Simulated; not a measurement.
MnRh (Pm-3m): ferro- and antiferromagnetic starts

```xyz
4
Lattice="3.0440 0.0000 0.0000 0.0000 3.0440 0.0000 0.0000 0.0000 6.0880" Properties=species:S:1:pos:R:3 pbc="T T T"
Mn    0.0000    0.0000    0.0000
Mn    0.0000    0.0000    3.0440
Rh    1.5220    1.5220    1.5220
Rh    1.5220    1.5220    4.5660
```

The source of the geometry is a structure as deposited in COD, repeated to hold the magnetic orders; atoms and cell stay fixed.

Functional, mesh and filling: PBE, 12×12×6 k mesh, Fermi–Dirac smearing of 0.05 eV. PAW means the program on its default frozen-core files; LAPW is all-electron LAPW. Site moments are integrated in spheres about the atoms, whose radii differ between the methods. Start moments of the first PAW run (μB): Mn1 4, Mn2 4.

Energies count from the run that starts all moments parallel. Patterns list the atoms that start with 0.5 μB or more.

```
               start  ΔF PAW (meV/atom)  ΔF LAPW (meV/atom)  largest moment, PAW (μB)  M, PAW (μB/cell)  order at the end, PAW  P, PAW (GPa)
          Mn1↑, Mn2↑                0.0                 0.0                         ?              8.19                   kept          -2.1
          Mn1↑, Mn2↓              +50.8               +51.7                      3.56              0.00                   kept          -0.8
no spin polarisation                  ?                   –                      0.00              0.00                      –         -19.3
```

**Question.** Fill in "ΔF PAW (meV/atom)" for the row "no spin polarisation".

**Answer.** +637.4.

**Question.** Give the missing entry: row "Mn1↑, Mn2↑", column "largest moment, PAW (μB)".

**Answer.** 3.47.

**Question.** Map the PAW energies of the orders that kept their pattern on E = −Σ J s_i s_j over ordered pairs, with couplings only between Mn atoms 3.04 Å apart. What J follows?

**Answer.** Per Mn atom, ΔE = Σ J·(n_parallel state − n_order), where n is the mean of Σ s_i s_j over a shell: Mn1↑, Mn2↓ has ΔE = +101.7 meV and Δn = 4.0. This gives J(3.04 Å) = +25.41 meV, which fits exactly since there are as many orders as couplings. All other shells are lumped into these numbers, so they are effective couplings.

The lowest of these ends as follows. Site moments (μB): Mn1 3.47, Mn2 3.47, Rh3 0.53, Rh4 0.53. Cell moment 8.19 μB. Orders of other supercells weren't tried and can lie lower.

The runs typed with the search for lower states off end where their start leads. None of this fixes the real material's magnetic order: only patterns that fit the cell were computed, at zero temperature, with a functional that can overstate moments.

Time and hardware: 5 timed runs behind this (inputs of 4 atoms) needed 6.8 s to 2.3 min of wall time each (median 21 s), on 2 threads of Arm Neoverse V2. Launch command: `dft run input.yaml --threads 2 --pin off --max-ram 6144MiB --backend cpu --events-out ev --progress --plain --runs-dir out`. The hosts were shared with other jobs. The program was a development build.
